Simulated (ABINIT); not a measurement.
# AlP (P6_3mc) in ABINIT: notebook

One crystal, AlP, is run at these levels: LDA, PBEsol, r2SCAN; tasks: band structure.

All numbers are computed with ABINIT 10.8.3 (patched build); they aren't measurements. Logs are shortened: lines on timing, memory, paths and dates and some standing lists are left out, and cuts for length are marked. The log counts tension as positive stress, the text compression.

### Step 1. The crystal as given

Symmetry: P6_3mc, No. 186, hexagonal system. The conventional cell has a = 3.863 Å, b = 3.863 Å, c = 6.341 Å, α = 90.00°, β = 90.00°, γ = 120.00°. Around P (site symmetry 3m) lie 4 Al at 2.37 to 2.38 Å. Al (site symmetry 3m) is surrounded by 4 P at 2.37 to 2.38 Å.

Measurements of this composition are mostly on another form, of space group No. 216.

### Step 2. Band structure, LDA

The input, run.abi:

```
# Datasets: ground state, then fixed potential
ndtset 2

# Pseudopotentials
pp_dirpath "./"
pseudos "P.LDA_PW-JTH.xml, Al.LDA_PW-JTH.xml"

# Structure
acell 3.8634827889 3.8634827889 6.34144315 Angstrom
rprim
     1.0000000000     0.0000000000     0.0000000000
    -0.5000000000     0.8660254038     0.0000000000
     0.0000000000     0.0000000000     1.0000000000
ntypat 2
znucl 15 13
natom 4
typat 1 1 2 2
xred
     0.6666666667     0.3333333333     0.8749310000
     0.3333333333     0.6666666667     0.3749310000
     0.6666666667     0.3333333333     0.5000690000
     0.3333333333     0.6666666667     0.0000690000

# Plane-wave basis
ecut 20.0
pawecutdg 40.0

# Exchange and correlation
ixc 7

# Bands and occupations
occopt 3
tsmear 0.00183747

# SCF cycle
nstep 100

# Output
iomode 3
prtwf 0
prteig 0
prtebands 0
enunit 1
prtden1 1

# Dataset 1
kptopt1 1
ngkpt1 8 8 4
nshiftk1 1
shiftk1 0.0 0.0 0.0
nband1 12
tolvrs1 1.0e-9

# Dataset 2: bands along G-M-K-G-A-L-H-A
iscf2 -2
getden2 1
nband2 18
nbdbuf2 4
tolwfr2 1.0e-11
kptopt2 -7
ndivsm2 5
prteig2 1
kptbounds2
     0.0000000000     0.0000000000     0.0000000000
     0.5000000000     0.0000000000     0.0000000000
     0.3333333333     0.3333333333     0.0000000000
     0.0000000000     0.0000000000     0.0000000000
     0.0000000000     0.0000000000     0.5000000000
     0.5000000000     0.0000000000     0.5000000000
     0.3333333333     0.3333333333     0.5000000000
     0.0000000000     0.0000000000     0.5000000000
```

Potentials or basis: JTH PAW LDA v2.0.

Started as:

```console
abinit run.abi > log 2>&1
```

run.abo:

```text
.Version 10.8.3 of ABINIT
 DATASET    1 : space group P6_3 m c (#186); Bravais hP (primitive hexag.)
================================================================================
 Values of the parameters that define the memory need for DATASET  1.
     intxc =       0    ionmov =       0      iscf =      17    lmnmax =       8
     lnmax =       4     mgfft =      50  mpssoang =       2    mqgrid =    3412
     natom =       4  nloc_mem =       2    nspden =       1   nspinor =       1
    nsppol =       1      nsym =      12    n1xccc =       1    ntypat =       2
    occopt =       3   xclevel =       1
       mpw =        2394          nfft =       45000          nkpt =          30
 PAW method is used; the additional fine FFT grid is defined by:
   mgfftf=        72    nfftf =    145800
================================================================================
================================================================================

 DATASET    2 : space group P6_3 m c (#186); Bravais hP (primitive hexag.)
================================================================================
 Values of the parameters that define the memory need for DATASET  2.
     intxc =       0    ionmov =       0      iscf =      -2    lmnmax =       8
     lnmax =       4     mgfft =      50  mpssoang =       2    mqgrid =    3412
     natom =       4  nloc_mem =       2    nspden =       1   nspinor =       1
    nsppol =       1      nsym =      12    n1xccc =       1    ntypat =       2
    occopt =       3   xclevel =       1
       mpw =        2406          nfft =       45000          nkpt =          56
 PAW method is used; the additional fine FFT grid is defined by:
   mgfftf=        72    nfftf =    145800
================================================================================
================================================================================

--------------------------------------------------------------------------------
------------- Echo of variables that govern the present computation ------------
--------------------------------------------------------------------------------
 -outvars: echo values of preprocessed input variables --------
            acell      7.3009243632E+00  7.3009243632E+00  1.1983590797E+01 Bohr
              amu      3.09737620E+01  2.69815390E+01
             ecut      2.00000000E+01 Hartree
           enunit           1
           getden1          0
           getden2          1
             iscf1         17
             iscf2         -2
                       outvar_i_n : Printing only first  50 k-points.
              ixc           7
           jdtset        1    2
                       outvar_i_n : Printing only first  50 k-points.
           kptopt1          1
           kptopt2         -7
[... 737 lines left out ...]
 reduced coordinates (array xred) for    4 atoms
       0.666666666667      0.333333333333      0.874931000000
       0.333333333333      0.666666666667      0.374931000000
       0.666666666667      0.333333333333      0.500069000000
       0.333333333333      0.666666666667      0.000069000000

 cartesian coordinates (angstrom) at end:
    1      1.93174139445000     1.11529141411049     5.54832519667265
    2     -0.00000000000000     2.23058282822098     2.37760362167265
    3      1.93174139445000     1.11529141411049     3.17115913457735
    4     -0.00000000000000     2.23058282822098     0.00043755957735
 length scales=  7.300924363179  7.300924363179 11.983590796514 bohr
              =  3.863482788900  3.863482788900  6.341443150000 angstroms
 Eigenvalues (   eV  ) for nkpt=  56  k points:
 kpt#   1, nband= 18, wtk=  1.00000, kpt=  0.0000  0.0000  0.0000 (reduced coord)
  -6.24275   -4.56271   -0.32087    4.41218    4.41218    5.23101    5.34595    5.34595
   7.60222    8.40190    9.49299    9.49299    9.97425   11.06016   11.06016   12.48037
  12.48037   14.26195
 kpt#   2, nband= 18, wtk=  1.00000, kpt=  0.0556  0.0000  0.0000 (reduced coord)
  -6.21228   -4.53944   -0.29369    4.15824    4.35203    5.11045    5.21128    5.32058
   7.82834    8.57232    9.42549    9.57138   10.05830   11.02023   11.17614   12.21680
  12.40221   14.09681
 kpt#   3, nband= 18, wtk=  1.00000, kpt=  0.1111  0.0000  0.0000 (reduced coord)
  -6.12163   -4.47144   -0.21415    3.57160    4.19409    4.56671    5.12290    5.24288
   8.22321    8.90598    9.39671    9.78385   10.22443   11.02747   11.50287   11.68635
  12.25130   13.57743
 kpt#   4, nband= 18, wtk=  1.00000, kpt=  0.1667  0.0000  0.0000 (reduced coord)
  -5.97325   -4.36454   -0.08968    2.88283    3.89113    3.98417    4.97158    5.11918
   8.24769    9.18356    9.80357   10.04916   10.15390   11.12110   11.52601   11.95662
  12.23758   13.19625
 kpt#   5, nband= 18, wtk=  1.00000, kpt=  0.2222  0.0000  0.0000 (reduced coord)
[... 193 lines left out ...]
   9.16232    9.16232    9.60957    9.60957   10.94292   10.94292   11.59870   11.59870
  14.06275   14.06345
 kpt#  54, nband= 18, wtk=  1.00000, kpt=  0.0606  0.0606  0.5000 (reduced coord)
  -5.48487   -5.48487    2.00716    2.00716    4.25080    4.25080    4.65353    4.65353
   8.94656    8.94656    9.70128    9.70128   10.44115   10.44115   11.80318   11.80318
  14.31080   14.35752
 kpt#  55, nband= 18, wtk=  1.00000, kpt=  0.0303  0.0303  0.5000 (reduced coord)
  -5.56034   -5.56034    2.02309    2.02309    4.65616    4.65616    4.78762    4.78762
   8.59422    8.59422    9.91095    9.91095   10.11340   10.11340   11.90733   11.90733
  14.46027   14.51220
 kpt#  56, nband= 18, wtk=  1.00000, kpt=  0.0000  0.0000  0.5000 (reduced coord)
  -5.58577   -5.58577    2.02409    2.02409    4.83197    4.83197    4.83197    4.83197
   8.42187    8.42187   10.01345   10.01345   10.01345   10.01345   11.90845   11.90845
  14.59446   14.59473

== END DATASET(S) ==============================================================
================================================================================

 -outvars: echo values of variables after computation  --------
            acell      7.3009243632E+00  7.3009243632E+00  1.1983590797E+01 Bohr
           etotal1    -1.7765939337E+01
            fcart1     1.1064264287E-28  6.3879559645E-29  4.3501113767E-05
                      -3.6880880957E-29 -2.1293186548E-29  4.3501113767E-05
                       3.6880880957E-29  2.1293186548E-29 -4.3501113767E-05
                      -1.1064264287E-28 -6.3879559645E-29 -4.3501113767E-05
            rprim      1.0000000000E+00  0.0000000000E+00  0.0000000000E+00
                      -5.0000000000E-01  8.6602540380E-01  0.0000000000E+00
                       0.0000000000E+00  0.0000000000E+00  1.0000000000E+00
           strten1     6.7539463611E-05  6.7539463626E-05  6.5497808900E-05
                       0.0000000000E+00  0.0000000000E+00  0.0000000000E+00
           xangst      1.9317413944E+00  1.1152914141E+00  5.5483251967E+00
                      -1.2928724363E-16  2.2305828282E+00  2.3776036217E+00
                       1.9317413944E+00  1.1152914141E+00  3.1711591346E+00
                      -1.2928724363E-16  2.2305828282E+00  4.3755957735E-04
             xred      6.6666666667E-01  3.3333333333E-01  8.7493100000E-01
                       3.3333333333E-01  6.6666666667E-01  3.7493100000E-01
                       6.6666666667E-01  3.3333333333E-01  5.0006900000E-01
                       3.3333333333E-01  6.6666666667E-01  6.9000000000E-05
 Calculation completed.
```

Run time: 62 s. Hardware: 1 thread of Intel Xeon Platinum 8259CL at 2.50GHz (Skylake/Cascade Lake), shared host; peak memory 0.13 GiB.

What came out:

- Free energy: -483.4358 eV
- Pressure: -2.0 GPa
- Band gap on the k mesh: 1.80 eV, indirect (least direct gap 2.26 eV)
- Band gap along the path: 1.80 eV, indirect (least direct gap 2.26 eV)
- Valence electrons inside the program's atomic spheres: P 1.61; Al 0.78

Forces on the atoms (eV/Å):
```
P    0.000  0.000  0.002
P    0.000  0.000  0.002
Al   0.000  0.000 -0.002
Al   0.000  0.000 -0.002
```

Levels at the corners of the path, in eV from the valence-band top:
```csv
point,band 5,band 6,band 7,band 8,band 9,band 10,band 11,band 12
Γ,-0.93,-0.11,0.00,0.00,2.26,3.06,4.15,4.15
M,-3.55,-2.20,-2.07,-0.86,1.80,3.27,3.87,4.65
K,-4.15,-2.63,-2.63,-2.46,2.09,6.01,6.01,6.06
Γ,-0.93,-0.11,0.00,0.00,2.26,3.06,4.15,4.15
A,-0.51,-0.51,-0.51,-0.51,3.08,3.08,4.67,4.67
L,-1.67,-1.67,-1.64,-1.64,2.17,2.17,3.18,3.18
H,-3.49,-3.49,-1.24,-1.24,2.98,2.98,4.59,4.59
A,-0.51,-0.51,-0.51,-0.51,3.08,3.08,4.67,4.67
```

### Step 3. Band structure, PBEsol

run.abi, as its differences from that of step 2:

```diff
@@ -5,3 +5,3 @@
 pp_dirpath "./"
-pseudos "P.LDA_PW-JTH.xml, Al.LDA_PW-JTH.xml"
+pseudos "P.GGA_PBE-JTH.xml, Al.GGA_PBE-JTH.xml"
 
@@ -26,5 +26,6 @@
 pawecutdg 40.0
+pawxcdev 0
 
 # Exchange and correlation
-ixc 7
+ixc -116133
```

Potentials or basis: JTH PAW PBE v2.0.

Started as:

```console
abinit run.abi > log 2>&1
```

Wall time 79 s (1 thread of Intel Xeon Platinum 8259CL at 2.50GHz (Skylake/Cascade Lake), shared host); peak memory 0.16 GiB.

Results (log left out):

| Quantity | Value |
| --- | --- |
| Free energy | -479.0712 eV |
| Pressure | 0.1 GPa |
| Band gap on the k mesh | 1.82 eV, indirect (least direct gap 2.32 eV) |
| Band gap along the path | 1.82 eV, indirect (least direct gap 2.32 eV) |
| Valence electrons inside the program's atomic spheres | P 1.60; Al 0.76 |

Levels at the corners of the path, in eV from the valence-band top:
| point | band 6 | band 7 | band 8 | band 9 | band 10 | band 11 |
| --- | --- | --- | --- | --- | --- | --- |
| Γ | -0.11 | 0.00 | 0.00 | 2.32 | 3.15 | 4.17 |
| M | -2.21 | -2.08 | -0.86 | 1.82 | 3.28 | 3.91 |
| K | -2.64 | -2.64 | -2.48 | 2.09 | 6.07 | 6.07 |
| Γ | -0.11 | 0.00 | 0.00 | 2.32 | 3.15 | 4.17 |
| A | -0.52 | -0.52 | -0.52 | 3.14 | 3.14 | 4.69 |
| L | -1.68 | -1.65 | -1.65 | 2.19 | 2.19 | 3.19 |
| H | -3.51 | -1.25 | -1.25 | 3.01 | 3.01 | 4.60 |
| A | -0.52 | -0.52 | -0.52 | 3.14 | 3.14 | 4.69 |

Caveat: the PAW data sets were made with another functional, which shifts forces and pressure a little.

### Step 4. Band structure, r2SCAN

run.abi, as its differences from that of step 3:

```diff
@@ -24,8 +24,9 @@
 # Plane-wave basis
-ecut 20.0
-pawecutdg 40.0
-pawxcdev 0
+ecut 24.0
+pawecutdg 46.0
 
 # Exchange and correlation
-ixc -116133
+ixc -497498
+usekden 1
+pawxcdev 0
 
@@ -45,2 +46,3 @@
 prtden1 1
+prtkden1 1
 
@@ -52,3 +54,3 @@
 nband1 12
-tolvrs1 1.0e-9
+tolvrs1 1.0e-7
 
@@ -57,2 +59,3 @@
 getden2 1
+getkden2 1
 nband2 18
```

Potentials or basis: JTH PAW PBE v2.0.

Started as:

```console
abinit run.abi > log 2>&1
```

run.abo:

```text
.Version 10.8.3 of ABINIT
 DATASET    1 : space group P6_3 m c (#186); Bravais hP (primitive hexag.)
================================================================================
 Values of the parameters that define the memory need for DATASET  1.
     intxc =       0    ionmov =       0      iscf =      17    lmnmax =       8
     lnmax =       4     mgfft =      54  mpssoang =       2    mqgrid =    3659
     natom =       4  nloc_mem =       2    nspden =       1   nspinor =       1
    nsppol =       1      nsym =      12    n1xccc =       1    ntypat =       2
    occopt =       3   xclevel =       2
       mpw =        3128          nfft =       69984          nkpt =          30
 PAW method is used; the additional fine FFT grid is defined by:
   mgfftf=        75    nfftf =    172800
================================================================================
================================================================================
[... 1025 lines left out ...]
================================================================================

 -outvars: echo values of variables after computation  --------
            acell      7.3009243632E+00  7.3009243632E+00  1.1983590797E+01 Bohr
           etotal1    -1.0184959033E+01
            fcart1     1.4752352383E-28  1.7034549239E-28 -7.4813884069E-05
                       1.4752352383E-28 -1.7034549239E-28 -7.4813884069E-05
                      -4.4257057149E-28  5.1103647716E-28  7.4813884069E-05
                       1.4752352383E-28 -5.1103647716E-28  7.4813884069E-05
            rprim      1.0000000000E+00  0.0000000000E+00  0.0000000000E+00
                      -5.0000000000E-01  8.6602540380E-01  0.0000000000E+00
                       0.0000000000E+00  0.0000000000E+00  1.0000000000E+00
           strten1     1.7658166633E-06  1.7658166753E-06 -3.1519970709E-06
                       0.0000000000E+00  0.0000000000E+00  0.0000000000E+00
           xangst      1.9317413944E+00  1.1152914141E+00  5.5483251967E+00
                      -1.2928724363E-16  2.2305828282E+00  2.3776036217E+00
                       1.9317413944E+00  1.1152914141E+00  3.1711591346E+00
                      -1.2928724363E-16  2.2305828282E+00  4.3755957735E-04
             xred      6.6666666667E-01  3.3333333333E-01  8.7493100000E-01
                       3.3333333333E-01  6.6666666667E-01  3.7493100000E-01
                       6.6666666667E-01  3.3333333333E-01  5.0006900000E-01
                       3.3333333333E-01  6.6666666667E-01  6.9000000000E-05
 Calculation completed.
```

It took 5.2 min on 1 thread of Intel Xeon Platinum 8259CL at 2.50GHz (Skylake/Cascade Lake), shared host; peak memory 0.2 GiB.

Results:

| Quantity | Value |
| --- | --- |
| Free energy | -277.1469 eV |
| Pressure | 0.0 GPa |
| Largest force | 0.004 eV/Å |
| Band gap on the k mesh | 2.31 eV, indirect (least direct gap 2.91 eV) |
| Band gap along the path | 2.31 eV, indirect (least direct gap 2.91 eV) |
| Valence electrons inside the program's atomic spheres | P 1.59, 1.58; Al 0.74 |

Forces in eV/Å, atoms in the order of the input:
```
P    0.000  0.000 -0.004
P    0.000  0.000 -0.004
Al   0.000  0.000  0.004
Al   0.000  0.000  0.004
```

Levels at the corners of the path, in eV from the valence-band top:
| point | band 4 | band 5 | band 6 | band 7 | band 8 | band 9 | band 10 | band 11 | band 12 | band 13 |
| --- | --- | --- | --- | --- | --- | --- | --- | --- | --- | --- |
| Γ | -0.98 | -0.98 | -0.12 | 0.00 | 0.00 | 2.91 | 3.91 | 4.63 | 4.63 | 5.15 |
| M | -4.62 | -3.63 | -2.29 | -2.09 | -0.90 | 2.31 | 3.79 | 4.45 | 5.14 | 6.85 |
| K | -4.74 | -4.24 | -2.68 | -2.68 | -2.53 | 2.55 | 6.66 | 6.67 | 6.67 | 7.08 |
| Γ | -0.98 | -0.98 | -0.12 | 0.00 | 0.00 | 2.91 | 3.91 | 4.63 | 4.63 | 5.15 |
| A | -3.35 | -0.54 | -0.54 | -0.54 | -0.54 | 3.74 | 3.74 | 5.17 | 5.17 | 5.17 |
| L | -5.63 | -1.72 | -1.72 | -1.71 | -1.71 | 2.71 | 2.71 | 3.69 | 3.69 | 7.54 |
| H | -5.39 | -3.56 | -3.56 | -1.30 | -1.30 | 3.55 | 3.55 | 5.14 | 5.14 | 7.66 |
| A | -3.35 | -0.54 | -0.54 | -0.54 | -0.54 | 3.74 | 3.74 | 5.17 | 5.17 | 5.17 |

Caveat: totals of a meta-GGA on PAW files have another zero than those of a GGA; the PAW data sets were made with another functional, which shifts forces and pressure a little. r2SCAN opens gaps a little over a GGA but as a rule still falls short of measured ones.

### Step 5. For comparison

An earlier run on the cell as given: functional PBE; potentials or basis JTH PAW PBE v2.0; cutoff 544 eV; k mesh 8 × 8 × 4; occupations fermi-dirac, width 0.05 eV; no spin polarisation.

* Pressure: 1.6 GPa
* Band gap on the k mesh: 1.94 eV, indirect (least direct gap 2.41 eV)
* Valence electrons inside the program's atomic spheres: P 1.60; Al 0.77

### Step 6. The runs side by side

```tsv
task	level	potentials or basis	cutoff (eV)	fine-grid cutoff	gap on the mesh (eV)	pressure (GPa)
band structure	LDA	JTH PAW LDA v2.0	544	1088.46 eV	1.80	-2.0
band structure	PBEsol	JTH PAW PBE v2.0	544	1088.46 eV	1.82	0.1
band structure	r2SCAN	JTH PAW PBE v2.0	653	1251.72 eV	2.31	0.0
single point	PBE	JTH PAW PBE v2.0	544	1088.46 eV	1.94	1.6
```

Alike in all rows: no spin polarisation; cell as given; k mesh 8 × 8 × 4; smearing fermi-dirac 0.05 eV.

Caveats: the PAW data sets were made with another functional, which shifts forces and pressure a little (some runs); totals of a meta-GGA on PAW files have another zero than those of a GGA (some runs).

Absolute energies hang on the potentials; compare differences alone.
